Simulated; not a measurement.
# SnS: an axial (c/a) deformation path

This session takes SnS and sets out to follow an axial (c/a) deformation at fixed volume.

Computed with an electronic-structure code (DFT PBE+D3(BJ), scalar-relativistic, plane waves, PAW, unless a step's input says otherwise).

## Step 1: The system as given

It takes space group Cmcm (No. 63, orthorhombic). Conventional cell: a = 4.148 Å, b = 11.480 Å, c = 4.177 Å, α = 90.00°, β = 90.00°, γ = 90.00°. Around Sn (site symmetry m2m) lie 5 S at 2.63 to 2.96 Å. S (site symmetry m2m) has 5 Sn at 2.63 to 2.96 Å as nearest neighbours.

Coordinates:

```cif
data_structure
_symmetry_space_group_name_H-M 'P 1'
_symmetry_Int_Tables_number 1
_cell_length_a 6.1032
_cell_length_b 6.1032
_cell_length_c 4.1770
_cell_angle_alpha 90.000
_cell_angle_beta 90.000
_cell_angle_gamma 140.268
_cell_volume 99.45
loop_
_atom_site_label
_atom_site_type_symbol
_atom_site_fract_x
_atom_site_fract_y
_atom_site_fract_z
_atom_site_occupancy
Sn1 Sn 0.88000 0.12000 0.25000 1
Sn2 Sn 0.12000 0.88000 0.75000 1
S1 S 0.65100 0.34900 0.25000 1
S2 S 0.34900 0.65100 0.75000 1
```

No relaxation comes first: the listed cell is the starting point.

## Step 2: The undisturbed cell

input.yaml

```yaml
crystal:
  lattice:
    - [2.074, -5.74, 0.0]
    - [2.074, 5.74, 0.0]
    - [0.0, 0.0, 4.177]
  atoms:
    - { symbol: Sn, position: [0.88, 0.12, 0.25] }
    - { symbol: Sn, position: [0.12, 0.88, 0.75] }
    - { symbol: S, position: [0.651, 0.349, 0.25] }
    - { symbol: S, position: [0.349, 0.651, 0.75] }
basis:
  ecutwfc: 420
kpoints:
  mp_grid: { grid: [8, 8, 8] }
hamiltonian:
  xc: pbe
  dispersion: d3bj
scf:
  occupations: { method: gaussian, width: 0.05 }
output:
  forces: true
  stress: true
  eigenvalues: true
```

## Step 3: Next: an axial (c/a) deformation path

At fixed volume and fractional coordinates, lengths along (0.000, 0.000, 1.000) are scaled against those across it; ρ is that ratio over its starting value.

## Step 4: Point ρ = 0.850

Edit input.yaml of step 2 so:

```diff
@@ -2,5 +2,5 @@
   lattice:
-    - [2.074, -5.74, 0.0]
-    - [2.074, 5.74, 0.0]
-    - [0.0, 0.0, 4.177]
+    - [2.1894537562, -6.059529682, 0.0]
+    - [2.1894537562, 6.059529682, 0.0]
+    - [0.0, 0.0, 3.7480935818]
   atoms:
```

## Step 5: ρ = 1.200

Edit input.yaml of step 4 so:

```diff
@@ -2,5 +2,5 @@
   lattice:
-    - [2.1894537562, -6.059529682, 0.0]
-    - [2.1894537562, 6.059529682, 0.0]
-    - [0.0, 0.0, 3.7480935818]
+    - [1.9517087239, -5.4015468058, 0.0]
+    - [1.9517087239, 5.4015468058, 0.0]
+    - [0.0, 0.0, 4.7168489912]
   atoms:
```

## Step 6: ρ = 0.920

Edit input.yaml of step 5 so:

```diff
@@ -2,5 +2,5 @@
   lattice:
-    - [1.9517087239, -5.4015468058, 0.0]
-    - [1.9517087239, 5.4015468058, 0.0]
-    - [0.0, 0.0, 4.7168489912]
+    - [2.1324530409, -5.9017745683, 0.0]
+    - [2.1324530409, 5.9017745683, 0.0]
+    - [0.0, 0.0, 3.9511455369]
   atoms:
```

## Step 7: At ρ = 1.100

Edit input.yaml of step 6 so:

```diff
@@ -2,5 +2,5 @@
   lattice:
-    - [2.1324530409, -5.9017745683, 0.0]
-    - [2.1324530409, 5.9017745683, 0.0]
-    - [0.0, 0.0, 3.9511455369]
+    - [2.009144581, -5.5605062173, 0.0]
+    - [2.009144581, 5.5605062173, 0.0]
+    - [0.0, 0.0, 4.451020543]
   atoms:
```

(Steps that only read results are left out.)

What does the calculation give? Wanted: highest point.

The runs gave:

| quantity | value |
| --- | --- |
| highest point | 107.7 meV/atom at ρ = 1.200 |

The undisturbed cell stays the lowest of the sampled points. No further minimum shows among the sampled points. The gap on the mesh, 0.76 eV at the start, reads zero at ρ = 0.850.

Cost: 5 of the runs behind this (PBE+D3(BJ) single point; inputs of 4 atoms) needed 14 to 15 s of wall time each (median 14 s), on one thread (processor not recorded). The program was a development build.
